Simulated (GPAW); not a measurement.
Wanted: an ASE script for a GPAW 26.7.0 run.

```yaml
Task: relaxation of cell and atoms
Functional: PBE
Dispersion: D4
Potentials_or_basis: GPAW PAW data sets (gpaw-data 1.2.1)
Cutoff: 600 eV
Basis: pw
k_mesh: 8 × 8 × 5
Occupations: fermi-dirac, width 0.05 eV
Spin: no spin polarisation
Maxiter: 150
Optimizer: BFGS
Fmax: 0.05 eV/Å
Max_steps: 60
```

The structure of Ru lies in Ru.cif:

```cif
data_Ru
_cell_length_a 2.70580000
_cell_length_b 2.70580000
_cell_length_c 4.28190000
_cell_angle_alpha 90.00000000
_cell_angle_beta 90.00000000
_cell_angle_gamma 120.00000000
_space_group_name_H-M_alt 'P6_3/mmc'
_space_group_name_Hall '-P 6c 2c'
_space_group_IT_number 194
loop_
_space_group_symop_operation_xyz
'x,y,z'
'-x,-y,-z'
'x-y,x,z+1/2'
'-x+y,-x,-z+1/2'
'-y,x-y,z'
'y,-x+y,-z'
'-x,-y,z+1/2'
'x,y,-z+1/2'
'-x+y,-x,z'
'x-y,x,-z'
'y,-x+y,z+1/2'
'-y,x-y,-z+1/2'
'-y,-x,-z+1/2'
'y,x,z+1/2'
'-x,-x+y,-z'
'x,x-y,z'
'-x+y,y,-z+1/2'
'x-y,-y,z+1/2'
'y,x,-z'
'-y,-x,z'
'x,x-y,-z+1/2'
'-x,-x+y,z+1/2'
'x-y,-y,-z'
'-x+y,y,z'
loop_
_atom_site_label
_atom_site_type_symbol
_atom_site_symmetry_multiplicity
_atom_site_Wyckoff_symbol
_atom_site_fract_x
_atom_site_fract_y
_atom_site_fract_z
_atom_site_occupancy
Ru1 Ru 2 c 0.6666666667 0.3333333333 0.7500000000 1
```

One way to write it, as run:

run.py

```python
from ase.calculators.mixing import SumCalculator
from ase.filters import FrechetCellFilter
from ase.io import read, write
from ase.optimize import BFGS
from dftd4.ase import DFTD4
from gpaw import GPAW, PW

atoms = read('Ru.cif')

calc = GPAW(mode=PW(600),
            xc='PBE',
            kpts={'size': (8, 8, 5), 'gamma': True},
            occupations={'name': 'fermi-dirac', 'width': 0.05},
            nbands=29,
            convergence={'density': 1e-05, 'energy': 1e-05},
            maxiter=150,
            txt='gpaw.txt')
atoms.calc = SumCalculator([calc, DFTD4(method='pbe')])
opt = BFGS(FrechetCellFilter(atoms), trajectory='relax.traj', logfile='-')
done = opt.run(fmax=0.05, steps=60)
calc.write('gs.gpw')
write('result.traj', atoms)
print('Converged:', done)
print('Cell:', atoms.cell.cellpar().round(4))
print('Volume:', round(atoms.get_volume(), 4))
print(atoms.get_scaled_positions().round(5))
```

Potentials or basis: GPAW PAW data sets (gpaw-data 1.2.1), pw.

The run is started by

```sh
$ OMP_NUM_THREADS=1 python run.py
```

It gave:

```
Relaxed volume                         : 13.46 Å³/atom
Relaxed cell                           : a = 2.699 Å, b = 2.699 Å, c = 4.267 Å, α = 90.00°, β = 90.00°, γ = 120.00°
Space group after relaxing (to 0.05 Å) : P6_3/mmc (No. 194)
Energy gained by relaxing              : 0.8 meV/atom
Ionic steps                            : 3
Pressure after relaxing                : 0.0 GPa
Band gap on the k mesh                 : none (metal or under the smearing width)
Dispersion energy per atom             : -0.529 eV
```

Caveat: the real-space grid changes only in steps as the cell moves; pairwise dispersion overbinds metals, which lowers pressure and volume.

Run time: 44 s on 1 thread of Arm Neoverse V1 (shared host), peak memory 0.19 GiB.
